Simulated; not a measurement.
# TePd: further runs on the relaxed cell

An exercise on one series of results from a longer session: the logs are not shown, and one member is left open.

Computed with an electronic-structure code (DFT PBE, scalar-relativistic, plane waves, PAW, unless a step's input says otherwise).

1 further run of the same task is left out (set aside as unsound or not needed).

## The system as given

It takes space group P6_3/mmc (No. 194, hexagonal). The conventional cell has a = 4.215 Å, b = 4.215 Å, c = 5.739 Å, α = 90.00°, β = 90.00°, γ = 120.00°. Around Te (site symmetry -6m2) lie 6 Pd at 2.83 Å. Around Pd (site symmetry -3m) lie 6 Te at 2.83 Å and 2 Pd at 2.87 Å.

As a file:

```
Te Pd
1.0
     4.21527    0.00000    0.00000
    -2.10764    3.65053    0.00000
     0.00000    0.00000    5.73946
Te Pd
2 2
Direct
  0.33333 0.66667 0.25000
  0.66667 0.33333 0.75000
  0.00000 0.00000 0.00000
  0.00000 0.00000 0.50000
```

It is the result of an earlier relaxation at this level (volume 22.08 Å³/atom; gap on the mesh: none (metal)).

Set-up of the first run:

Input file input.yaml:

```yaml
crystal:
  lattice:
    - [4.2152716637, 0.0, 0.0]
    - [-2.1076358318, 3.6505323446, 0.0]
    - [0.0, 0.0, 5.7394626828]
  atoms:
    - { symbol: Te, position: [0.3333333333, 0.6666666667, 0.25] }
    - { symbol: Te, position: [0.6666666667, 0.3333333333, 0.75] }
    - { symbol: Pd, position: [0.0, 0.0, 0.0] }
    - { symbol: Pd, position: [0.0, 0.0, 0.5] }
basis:
  ecutwfc: 420
kpoints:
  mp_grid: { grid: [12, 12, 8] }
  band_path:
    path:
      - [[0.0, 0.0, 0.0], [0.5, 0.0, 0.0], [0.33333333, 0.33333333, 0.0], [0.0, 0.0, 0.0], [0.0, 0.0, 0.5], [0.5, 0.0, 0.5], [0.33333333, 0.33333333, 0.5], [0.0, 0.0, 0.5]]
      - [[0.5, 0.0, 0.5], [0.5, 0.0, 0.0]]
      - [[0.33333333, 0.33333333, 0.5], [0.33333333, 0.33333333, 0.0]]
    npoints: 14
hamiltonian:
  xc: pbe
scf:
  occupations: { method: gaussian, width: 0.1 }
  n_extra_bands: 10
output:
  forces: true
  stress: true
  eigenvalues: true
  populations: true
  dos: { projected: true, de: 0.02, nscf_kmesh: { grid: [18, 18, 12] } }
  bader: true
```

Launch:

```bash
dft run input.yaml --threads 1 --pin off --max-ram 2560MiB --backend cpu --events-out ev --progress --plain --runs-dir out
```

Among the steps run: Bands, states and charges; The cell as listed, for comparison; Volume × 0.97; Volume × 1.03; Point at V/V0 = 0.94; Volume × 1.06; Volume × 0.91; The cell scaled to 1.10 of its volume; Point at V/V0 = 0.88.

One table of the session follows, with a row left open; its other results are not shown here.

It belongs to the step «Energy against volume». 

| volume (Å³/atom) | energy above the lowest point (meV/atom) | pressure (GPa) |
| --- | --- | --- |
| 19.430 | 125.9 | 17.37 |
| 20.093 | 66.0 | 11.76 |
| 20.755 | 27.4 | 7.08 |
| 21.417 | ? | ? |
| 22.080 | 0.0 | -0.03 |
| 22.742 | 5.8 | -2.71 |
| 23.404 | 21.7 | -4.92 |
| 24.288 | 55.7 | -7.30 |

Estimate the missing values for volume (Å³/atom) = 21.417.

Worked estimate for «energy above the lowest point (meV/atom)». A straight line through the neighbours (20.755, 27.4) and (22.080, 0.0) gives 27.4 + (0.0 − 27.4) × (21.417 − 20.755) / (22.080 − 20.755) = 13.7; a parabola fitted to 4 rows on both sides gives 6.3.

The run gave: energy above the lowest point (meV/atom): 6.4; pressure (GPa): 3.21. In «energy above the lowest point (meV/atom)» the line misses by +7.3 and the parabola by -0.1.

Wall time of the runs with 4 atoms in the input, where recorded: PBE fixed-volume relaxation (7 runs), 29 to 50 s each; PBE single point (2 runs), 18 to 81 s each; PBE cell relaxation, 1.7 min. They ran on one thread of Arm Neoverse V1. Each time covers all that its run computed. The hosts were shared with other jobs. The program was a development build.
